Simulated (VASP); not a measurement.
Crystal: MgAl2C2.

```
CELL_PARAMETERS angstrom
3.37700 0.00000 0.00000
-1.68850 2.92457 0.00000
0.00000 0.00000 5.81700
ATOMIC_POSITIONS crystal
Al 0.66667 0.33333 0.62270
Al 0.33333 0.66667 0.37730
Mg 0.00000 0.00000 0.00000
C 0.66667 0.33333 0.26540
C 0.33333 0.66667 0.73460
```

Program: VASP 6.6.1. Alike in all runs: no spin polarisation; cell as given; smearing gaussian 0.02 eV. Hardware: 1 thread of Intel(R) Xeon(R) Platinum 8488C (Sapphire Rapids) (shared host).

Task: Order these runs on this cell by their wall time, lowest first.
A. task single point; level PBE; potentials or basis VASP PAW PBE potentials, release 64 (Al, Mg, C); k mesh 3 × 3 × 3; cutoff (eV) 520; mesh quality coarse
B. task band structure; level r2SCAN; potentials or basis VASP PAW PBE potentials, release 64 (Al, Mg, C); k mesh 8 × 8 × 6; cutoff (eV) 520; mesh quality not flagged
C. task band structure; level PBE; potentials or basis VASP PAW PBE potentials, release 64 (Al_GW, Mg_GW, C_GW); k mesh 8 × 8 × 6; cutoff (eV) 450; mesh quality not flagged

Result: A (7 s), C (33 s), B (230 s).

Caveats: some runs use coarse meshes.
